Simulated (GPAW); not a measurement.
# EuH3Pd (Pm-3m) in GPAW: convergence with smearing width (eV)

Aim: find how far smearing width (eV) must go before the results for EuH3Pd settle, at PBE. This setting moves, with any that are tied to it; all else stays.

All numbers are computed with GPAW 26.7.0; they aren't measurements. Logs are shortened: lines on timing, memory, paths and dates and some standing lists are left out, and cuts for length are marked. The log counts tension as positive stress, the text compression.

### 1 The crystal as given

The structure is cubic, space group Pm-3m (No. 221). Conventional cell: a = 3.800 Å, b = 3.800 Å, c = 3.800 Å, α = 90.00°, β = 90.00°, γ = 90.00°. Around Eu (site symmetry m-3m) lie 12 H at 2.69 Å. Around Pd (site symmetry m-3m) lie 6 H at 1.90 Å. Around H (site symmetry 4/mmm) lie 2 Pd at 1.90 Å.

### 2 With smearing width (eV) 0.5

Input file run.py:

```python
from ase.dft.bandgap import bandgap
from ase.io import read, write
from ase.units import GPa
from gpaw import GPAW, PW

atoms = read('POSCAR')
atoms.set_initial_magnetic_moments([7.0, 0.0, 0.0, 0.0, 0.0])

calc = GPAW(mode=PW(800),
            xc='PBE',
            kpts={'size': (5, 5, 5), 'gamma': True},
            occupations={'name': 'methfessel-paxton', 'order': 0, 'width': 0.5},
            nbands=37,
            convergence={'density': 1e-05, 'energy': 1e-05},
            maxiter=100,
            txt='gpaw.txt')
atoms.calc = calc
energy = atoms.get_potential_energy()
forces = atoms.get_forces()
stress = atoms.get_stress()
calc.write('gs.gpw')
write('result.traj', atoms)
print(f'Energy: {energy:.6f} eV')
print('Forces (eV/A):')
print(forces.round(4))
print('Stress (GPa):', (stress / GPa).round(3))
print('Moments:', calc.get_magnetic_moments().round(3))
print('Fermi level:', round(calc.get_fermi_level(), 4), 'eV')
print(f'Gap: {bandgap(calc)[0]:.4f} eV, direct: {bandgap(calc, direct=True)[0]:.4f} eV')
```

Input file POSCAR:

```
EuH3Pd
1.0
    3.8001000000      0.0000000000      0.0000000000
    0.0000000000      3.8001000000      0.0000000000
    0.0000000000      0.0000000000      3.8001000000
Eu Pd H
1 1 3
Direct
    0.5000000000      0.5000000000      0.5000000000
    0.0000000000      0.0000000000      0.0000000000
    0.0000000000      0.0000000000      0.5000000000
    0.0000000000      0.5000000000      0.0000000000
    0.5000000000      0.0000000000      0.0000000000
```

Potentials or basis: GPAW PAW data sets (gpaw-data 1.2.1), pw.

Command:

```sh
OMP_NUM_THREADS=1 python run.py
```

gpaw.txt:

```text
__  _  _
 | _ |_)|_||  |
 |__||  | ||/\| - 26.7.0

Input parameters:
  mode=PW(ecut=800.0),
  convergence={'density': 1e-05, 'energy': 1e-05},
  kpts=MonkhorstPack(size=(5, 5, 5), gamma=True),
  maxiter=100,
  nbands=37,
  occupations=Occupations(name='methfessel-paxton', order=0, width=0.5),
  xc=XC(name='PBE')

Diagonalizing LCAO Hamiltonian
Converting LCAO to pw mode
   .--------.
  /|        |
 * |        |
 | |   Eu   |
 | |        |
 H .--------.
 |H        /
 Pd--H----*

Atoms  # Å, Bohr magnetons
|   | symbol |        x |        y |        z |    initial magnetic moments |
|---|--------|----------|----------|----------|-----------------------------|
| 0 |     Eu | 1.900050 | 1.900050 | 1.900050 | ( 0.0000,  0.0000,  7.0000) |
| 1 |     Pd | 0.000000 | 0.000000 | 0.000000 | ( 0.0000,  0.0000,  0.0000) |
| 2 |      H | 0.000000 | 0.000000 | 1.900050 | ( 0.0000,  0.0000,  0.0000) |
| 3 |      H | 0.000000 | 1.900050 | 0.000000 | ( 0.0000,  0.0000,  0.0000) |
| 4 |      H | 1.900050 | 0.000000 | 0.000000 | ( 0.0000,  0.0000,  0.0000) |

Unit cell  # Å
| periodic |        x |        y |        z |  lengths |    angles |
|----------|----------|----------|----------|----------|-----------|
|      yes | 3.800100 | 0.000000 | 0.000000 | 3.800100 | 90.000000 |
|      yes | 0.000000 | 3.800100 | 0.000000 | 3.800100 | 90.000000 |
|      yes | 0.000000 | 0.000000 | 3.800100 | 3.800100 | 90.000000 |

Number of symmetries: 48
Symmetry operations  # r_c * U_cc + t_c -> r_c
|    | kind |            matrix            |
|----|------|------------------------------|
|  0 |  E   |  1, 0, 0,  0, 1, 0,  0, 0, 1 |
|  1 |  σ   |  1, 0, 0,  0, 1, 0,  0, 0,-1 |
|  2 |  σ   |  1, 0, 0,  0, 0, 1,  0, 1, 0 |
|  3 |  C4  |  1, 0, 0,  0, 0, 1,  0,-1, 0 |
|  4 |  C4  |  1, 0, 0,  0, 0,-1,  0, 1, 0 |
|  5 |  σ   |  1, 0, 0,  0, 0,-1,  0,-1, 0 |
|  6 |  σ   |  1, 0, 0,  0,-1, 0,  0, 0, 1 |
|  7 |  C2  |  1, 0, 0,  0,-1, 0,  0, 0,-1 |
|  8 |  σ   |  0, 1, 0,  1, 0, 0,  0, 0, 1 |
|  9 |  C2  |  0, 1, 0,  1, 0, 0,  0, 0,-1 |
| 10 |  C3  |  0, 1, 0,  0, 0, 1,  1, 0, 0 |
| 11 |  S6  |  0, 1, 0,  0, 0, 1, -1, 0, 0 |
| 12 |  S6  |  0, 1, 0,  0, 0,-1,  1, 0, 0 |
| 13 |  C3  |  0, 1, 0,  0, 0,-1, -1, 0, 0 |
| 14 |  C4  |  0, 1, 0, -1, 0, 0,  0, 0, 1 |
| 15 |  S4  |  0, 1, 0, -1, 0, 0,  0, 0,-1 |
| 16 |  C3  |  0, 0, 1,  1, 0, 0,  0, 1, 0 |
| 17 |  S6  |  0, 0, 1,  1, 0, 0,  0,-1, 0 |
| 18 |  σ   |  0, 0, 1,  0, 1, 0,  1, 0, 0 |
| 19 |  C4  |  0, 0, 1,  0, 1, 0, -1, 0, 0 |
| 20 |  C2  |  0, 0, 1,  0,-1, 0,  1, 0, 0 |
| 21 |  S4  |  0, 0, 1,  0,-1, 0, -1, 0, 0 |
| 22 |  S6  |  0, 0, 1, -1, 0, 0,  0, 1, 0 |
| 23 |  C3  |  0, 0, 1, -1, 0, 0,  0,-1, 0 |
| 24 |  S6  |  0, 0,-1,  1, 0, 0,  0, 1, 0 |
| 25 |  C3  |  0, 0,-1,  1, 0, 0,  0,-1, 0 |
| 26 |  C4  |  0, 0,-1,  0, 1, 0,  1, 0, 0 |
| 27 |  σ   |  0, 0,-1,  0, 1, 0, -1, 0, 0 |
| 28 |  S4  |  0, 0,-1,  0,-1, 0,  1, 0, 0 |
| 29 |  C2  |  0, 0,-1,  0,-1, 0, -1, 0, 0 |
| 30 |  C3  |  0, 0,-1, -1, 0, 0,  0, 1, 0 |
| 31 |  S6  |  0, 0,-1, -1, 0, 0,  0,-1, 0 |
| 32 |  C4  |  0,-1, 0,  1, 0, 0,  0, 0, 1 |
| 33 |  S4  |  0,-1, 0,  1, 0, 0,  0, 0,-1 |
| 34 |  S6  |  0,-1, 0,  0, 0, 1,  1, 0, 0 |
| 35 |  C3  |  0,-1, 0,  0, 0, 1, -1, 0, 0 |
| 36 |  C3  |  0,-1, 0,  0, 0,-1,  1, 0, 0 |
| 37 |  S6  |  0,-1, 0,  0, 0,-1, -1, 0, 0 |
| 38 |  σ   |  0,-1, 0, -1, 0, 0,  0, 0, 1 |
| 39 |  C2  |  0,-1, 0, -1, 0, 0,  0, 0,-1 |
| 40 |  σ   | -1, 0, 0,  0, 1, 0,  0, 0, 1 |
| 41 |  C2  | -1, 0, 0,  0, 1, 0,  0, 0,-1 |
| 42 |  C2  | -1, 0, 0,  0, 0, 1,  0, 1, 0 |
| 43 |  S4  | -1, 0, 0,  0, 0, 1,  0,-1, 0 |
| 44 |  S4  | -1, 0, 0,  0, 0,-1,  0, 1, 0 |
| 45 |  C2  | -1, 0, 0,  0, 0,-1,  0,-1, 0 |
| 46 |  C2  | -1, 0, 0,  0,-1, 0,  0, 0, 1 |
| 47 |  i   | -1, 0, 0,  0,-1, 0,  0, 0,-1 |

BZ-sampling:
  Number of BZ points: 125
  Number of IBZ points: 10

  Monkhorst-Pack size: [5, 5, 5]
  Monkhorst-Pack shift: [0, 0, 0]

K-points  # in reciprocal-cell coordinates
[... 71 lines left out ...]
      type: gauss
      rc: 0.38  # [Å]
      lmax: 2
    cutoffs:
      filter: 2.38  # [Å]
      core: 2.28  # [Å]
    projectors
    | kind |    occ | energy [eV] | rcut [Å] |
    |------|--------|-------------|----------|
    |   5s |  0.000 |      -3.315 |    1.228 |
    |   4p |  6.000 |     -51.209 |    1.360 |
    |   5p |  0.000 |      -0.314 |    1.360 |
    |   4d | 10.000 |      -4.047 |    1.228 |
    |    s |        |      23.896 |    1.228 |
    |    d |        |      23.165 |    1.228 |

    Using partial waves for Pd as LCAO basis

  H:
    name:    Hydrogen
    Z:       1.0
    valence: 1
    core:    0
    charge:  0.0  # [|e|]
    compensation charges:
      type: gauss
      rc: 0.15  # [Å]
      lmax: 2
    cutoffs:
      filter: 0.85  # [Å]
      core: 0.53  # [Å]
    projectors
    | kind |    occ | energy [eV] | rcut [Å] |
    |------|--------|-------------|----------|
    |   1s |  1.000 |      -6.494 |    0.476 |
    |    s |        |      20.717 |    0.476 |
    |    p |        |       0.000 |    0.476 |

    Using partial waves for H as LCAO basis

Reference energy: -432345.772816  # eV

eigensolver:
  PPCG
  Converge bands: occupied
  niter=2

density mixing:
  MSR1-Mixer
  Pratt-step length: 0.05
  Maximum mixing coefficient: 0.75
  Old densities: 10
  SVD Regularization: 0.005
  Good broyden scale: 1.0
  Trust region scale: 1.0
  Backstep threshold: 4.0
  History deletion threshold: 6.0
  Fourier metric: weight=20.0, sigma=0.015

occupation numbers:
  Methfessel-Paxton:
    width: 0.5000  # eV
    order: 0

poisson solver:
  ecut: 6400.0  # eV

xc functional:
  name: PBE with 2 nearest neighbor stencil

convergence criteria:
- Maximum integral of absolute [dens]ity change: 1e-05 electrons / valence electron
- Maximum [total energy] change in last 3 cyles: 1e-05 eV / valence electron
- Maximum integral of absolute [eigenst]ate change: 4e-08 eV^2 / valence electron
maximum number of iterations: 100

SCF iterations
|iter     | |      energy | eigst |  dens |  magmom |
|---------|-|-------------|-------|-------|---------|
|iter:   1| |  -30.635657 | +0.28 |       |  +7.0093|
|iter:   2| |  -28.993474 | -1.59 | -0.77 |  +6.9834|
|iter:   3| |  -27.497679 | -0.93 | -0.95 |  +7.0253|
|iter:   4| |  -26.644095 | -1.92 | -1.03 |  +6.9715|
|iter:   5| |  -26.582618 | -2.79 | -1.41 |  +6.9429|
|iter:   6| |  -26.454093 | -2.57 | -1.53 |  +6.9422|
|iter:   7| |  -26.455947 | -3.60 | -1.97 |  +6.9387|
|iter:   8| |  -26.456610 | -4.11 | -2.38 |  +6.9500|
|iter:   9| |  -26.456857 | -4.75 | -2.75 |  +6.9577|
|iter:  10| |  -26.456532c| -6.26 | -3.47 |  +6.9593|
|iter:  11| |  -26.456516c| -7.31 | -3.85 |  +6.9602|
|iter:  12| |  -26.456564c| -7.19 | -4.09 |  +6.9615|
|iter:  13| |  -26.456564c| -8.08c| -4.70 |  +6.9617|
|iter:  14| |  -26.456560c| -8.55c| -5.03c|  +6.9618|

Converged in 14 steps
Energy contributions relative to reference atoms: (reference = -432345.772816)

Energy contributions:
  Kinetic:          11.309704
  Coulomb:         -16.973826
  Zero:              0.086302
  External:          0.000000
  Xc:              -20.717708
  Entropy:          -0.322064
  Spinorbit:         0.000000
  ----------------------------
  Free energy:     -26.617592
  Extrapolated:    -26.456560

dipole moment: (-15.032265, -15.032265, -15.032265)  # |e|*Ang

Total magnetic moment: (0.000000, 0.000000, 6.961843)

Local magnetic moments
|        x |        y |         z |
|----------|----------|-----------|
| 0.000000 | 0.000000 |  6.561447 |  # Eu   0
| 0.000000 | 0.000000 |  0.036535 |  # Pd   1
| 0.000000 | 0.000000 | -0.005692 |  # H    2
| 0.000000 | 0.000000 | -0.005692 |  # H    3
| 0.000000 | 0.000000 | -0.005692 |  # H    4

Fermi level: 8.887
Eigenvalues  # (at kpt = [0.000, 0.000, 0.000])
| band index |      eig [eV] | occ [0-1] |      eig [eV] | occ [0-1] |
|------------|---------------|-----------|---------------|-----------|
|          0 |       -42.087 |     1.000 |       -42.063 |     1.000 |
|        ... |               |           |               |           |
|          9 |         1.915 |     1.000 |         1.973 |     1.000 |
|         10 |         5.560 |     1.000 |         5.586 |     1.000 |
|         11 |         5.560 |     1.000 |         5.586 |     1.000 |
|         12 |         5.560 |     1.000 |         5.586 |     1.000 |
|         13 |         8.132 |     0.984 |        10.110 |     0.000 |
|         14 |         8.132 |     0.984 |        10.110 |     0.000 |
|         15 |         8.132 |     0.984 |        12.248 |     0.000 |
|         16 |         8.138 |     0.983 |        12.248 |     0.000 |
|         17 |         8.138 |     0.983 |        12.248 |     0.000 |
|         18 |         8.138 |     0.983 |        12.659 |     0.000 |
|         19 |         8.215 |     0.971 |        12.659 |     0.000 |
|         20 |         9.521 |     0.036 |        12.659 |     0.000 |
|         21 |         9.521 |     0.036 |        12.905 |     0.000 |
|         22 |        13.503 |     0.000 |        14.389 |     0.000 |
|         23 |        13.503 |     0.000 |        14.389 |     0.000 |
|        ... |               |           |               |           |
|         36 |        26.729 |     0.000 |        27.017 |     0.000 |

No gap
No difference between direct/indirect transitions

Forces  # eV/Ang
|        x |       y |       z |
|----------|---------|---------|
|  0.00000 | 0.00000 | 0.00000 |  # Eu   0
|  0.00000 | 0.00000 | 0.00000 |  # Pd   1
|  0.00000 | 0.00000 | 0.00000 |  # H    2
|  0.00000 | 0.00000 | 0.00000 |  # H    3
| -0.00000 | 0.00000 | 0.00000 |  # H    4

Stress tensor  # eV/Ang^3
|         x |         y |         z |
|-----------|-----------|-----------|
| -0.004368 | -0.000000 |  0.000000 |
| -0.000000 | -0.004368 |  0.000000 |
|  0.000000 |  0.000000 | -0.004368 |

# Writing to gs.gpw (mode='')
```

Run time: 21 s. Hardware: 1 thread of AMD EPYC 9R45 (Zen 5), shared host; peak memory 0.24 GiB.

What came out:

| Property | Result |
| --- | --- |
| Free energy | -26.6176 eV |
| Pressure | 0.7 GPa |
| Band gap on the k mesh | none (metal or under the smearing width) |
| Net moment | 6.96 μB per cell |
| Site moments | Eu +6.56; Pd +0.04; H -0.01 μB |

### 3 With smearing width (eV) 0.3

Edit run.py of step 2 so:

```diff
@@ -11,3 +11,3 @@
             kpts={'size': (5, 5, 5), 'gamma': True},
-            occupations={'name': 'methfessel-paxton', 'order': 0, 'width': 0.5},
+            occupations={'name': 'methfessel-paxton', 'order': 0, 'width': 0.3},
             nbands=37,
```

POSCAR is that of step 2.

Potentials or basis: GPAW PAW data sets (gpaw-data 1.2.1), pw.

Command:

```sh
OMP_NUM_THREADS=1 python run.py
```

Run time: 20 s. Hardware: 1 thread of AMD EPYC 9R45 (Zen 5), shared host; peak memory 0.23 GiB.

Results:

| Quantity | Value |
| --- | --- |
| Free energy | -26.5060 eV |
| Pressure | 0.8 GPa |
| Band gap on the k mesh | none (metal or under the smearing width) |
| Net moment | 7.03 μB per cell |
| Site moments | Eu +6.59; Pd +0.06; H -0.01 μB |

### 4 With smearing width (eV) 0.2

Edit run.py of step 3 so:

```diff
@@ -11,3 +11,3 @@
             kpts={'size': (5, 5, 5), 'gamma': True},
-            occupations={'name': 'methfessel-paxton', 'order': 0, 'width': 0.3},
+            occupations={'name': 'methfessel-paxton', 'order': 0, 'width': 0.2},
             nbands=37,
```

POSCAR is that of step 3.

Command:

```sh
OMP_NUM_THREADS=1 python run.py
```

Wall time 21 s (1 thread of AMD EPYC 9R45 (Zen 5), shared host); peak memory 0.24 GiB.

It converged, with:

```
Free energy            : -26.4675 eV
Pressure               : 0.8 GPa
Band gap on the k mesh : none (metal or under the smearing width)
Net moment             : 7.03 μB per cell
Site moments           : Eu +6.60; Pd +0.05; H -0.01 μB
```

### 5 With smearing width (eV) 0.15

Edit run.py of step 4 so:

```diff
@@ -11,3 +11,3 @@
             kpts={'size': (5, 5, 5), 'gamma': True},
-            occupations={'name': 'methfessel-paxton', 'order': 0, 'width': 0.2},
+            occupations={'name': 'methfessel-paxton', 'order': 0, 'width': 0.15},
             nbands=37,
```

POSCAR is that of step 4.

Command:

```sh
OMP_NUM_THREADS=1 python run.py
```

It took 21 s on 1 thread of AMD EPYC 9R45 (Zen 5), shared host; peak memory 0.24 GiB.

Results (log left out):

* Free energy: -26.4542 eV
* Pressure: 0.8 GPa
* Band gap on the k mesh: none (metal or under the smearing width)
* Net moment: 7.03 μB per cell
* Site moments: Eu +6.61; Pd +0.05; H -0.01 μB

### 6 With smearing width (eV) 0.1

Edit run.py of step 5 so:

```diff
@@ -11,3 +11,3 @@
             kpts={'size': (5, 5, 5), 'gamma': True},
-            occupations={'name': 'methfessel-paxton', 'order': 0, 'width': 0.15},
+            occupations={'name': 'methfessel-paxton', 'order': 0, 'width': 0.1},
             nbands=37,
```

POSCAR is that of step 5.

Potentials or basis: GPAW PAW data sets (gpaw-data 1.2.1), pw.

Command:

```sh
OMP_NUM_THREADS=1 python run.py
```

Wall time 25 s (1 thread of AMD EPYC 9R45 (Zen 5), shared host); peak memory 0.24 GiB.

It converged, with:

| Quantity | Value |
| --- | --- |
| Free energy | -26.4452 eV |
| Pressure | 0.8 GPa |
| Band gap on the k mesh | none (metal or under the smearing width) |
| Net moment | 7.03 μB per cell |
| Site moments | Eu +6.61; Pd +0.05; H -0.01 μB |

### 7 With smearing width (eV) 0.05

Edit run.py of step 6 so:

```diff
@@ -11,3 +11,3 @@
             kpts={'size': (5, 5, 5), 'gamma': True},
-            occupations={'name': 'methfessel-paxton', 'order': 0, 'width': 0.1},
+            occupations={'name': 'methfessel-paxton', 'order': 0, 'width': 0.05},
             nbands=37,
```

POSCAR is that of step 6.

Command:

```sh
OMP_NUM_THREADS=1 python run.py
```

Run time: 26 s. Hardware: 1 thread of AMD EPYC 9R45 (Zen 5), shared host; peak memory 0.24 GiB.

It converged, with:

| Property | Result |
| --- | --- |
| Free energy | -26.4392 eV |
| Pressure | 0.8 GPa |
| Band gap on the k mesh | none (metal or under the smearing width) |
| Net moment | 7.05 μB per cell |
| Site moments | Eu +6.61; Pd +0.06; H -0.01 μB |

### 8 With smearing width (eV) 0.025

Edit run.py of step 7 so:

```diff
@@ -11,3 +11,3 @@
             kpts={'size': (5, 5, 5), 'gamma': True},
-            occupations={'name': 'methfessel-paxton', 'order': 0, 'width': 0.05},
+            occupations={'name': 'methfessel-paxton', 'order': 0, 'width': 0.025},
             nbands=37,
```

POSCAR is that of step 7.

Command:

```sh
OMP_NUM_THREADS=1 python run.py
```

Wall time 29 s (1 thread of AMD EPYC 9R45 (Zen 5), shared host); peak memory 0.24 GiB.

The run converged. Its results:

- Free energy: -26.4372 eV
- Pressure: 0.7 GPa
- Band gap on the k mesh: none (metal or under the smearing width)
- Net moment: 7.07 μB per cell
- Site moments: Eu +6.62; Pd +0.06; H -0.00 μB

### 9 With smearing width (eV) 0.01

Edit run.py of step 8 so:

```diff
@@ -11,3 +11,3 @@
             kpts={'size': (5, 5, 5), 'gamma': True},
-            occupations={'name': 'methfessel-paxton', 'order': 0, 'width': 0.025},
+            occupations={'name': 'methfessel-paxton', 'order': 0, 'width': 0.01},
             nbands=37,
```

POSCAR is that of step 8.

Potentials or basis: GPAW PAW data sets (gpaw-data 1.2.1), pw.

Command:

```sh
OMP_NUM_THREADS=1 python run.py
```

It took 30 s on 1 thread of AMD EPYC 9R45 (Zen 5), shared host; peak memory 0.24 GiB.

It converged, with:

```
Free energy            : -26.4367 eV
Pressure               : 0.7 GPa
Band gap on the k mesh : none (metal or under the smearing width)
Net moment             : 7.09 μB per cell
Site moments           : Eu +6.62; Pd +0.07; H -0.00 μB
```

### 10 Result

| smearing width (eV) | energy less the tightest run, at zero smearing (meV/atom) | pressure (GPa) | largest site moment (μB) | SCF cycles | CPU time (s) | peak memory (GiB) |
| --- | --- | --- | --- | --- | --- | --- |
| 0.5 | -4.00 | 0.70 | 6.56 | 14 | 21 | 0.24 |
| 0.3 | -0.24 | 0.76 | 6.59 | 14 | 20 | 0.23 |
| 0.2 | -0.02 | 0.80 | 6.60 | 14 | 21 | 0.24 |
| 0.15 | -0.22 | 0.81 | 6.61 | 14 | 21 | 0.24 |
| 0.1 | -0.29 | 0.81 | 6.61 | 18 | 25 | 0.24 |
| 0.05 | -0.04 | 0.78 | 6.61 | 19 | 26 | 0.24 |
| 0.025 | 0.00 | 0.75 | 6.62 | 21 | 29 | 0.24 |
| 0.01 | 0.00 | 0.72 | 6.62 | 22 | 30 | 0.24 |

Against the tightest run, the energy stays within 1 meV/atom from 0.3 on; the pressure stays within 0.1 GPa from 0.5 on; the largest site moment stays within 0.02 μB from 0.2 on. Narrower smearing needs a denser k mesh, so at a fixed mesh the narrowest width isn't the most accurate. The tightest run that finished is the yardstick and may itself not be fully converged.

Caveats: one-centre terms of the f shell are cut off; spin-orbit coupling is left out, which moves the levels of the heavy elements; without U or exact exchange the f levels are misplaced, which can close gaps and shift moments and volumes.
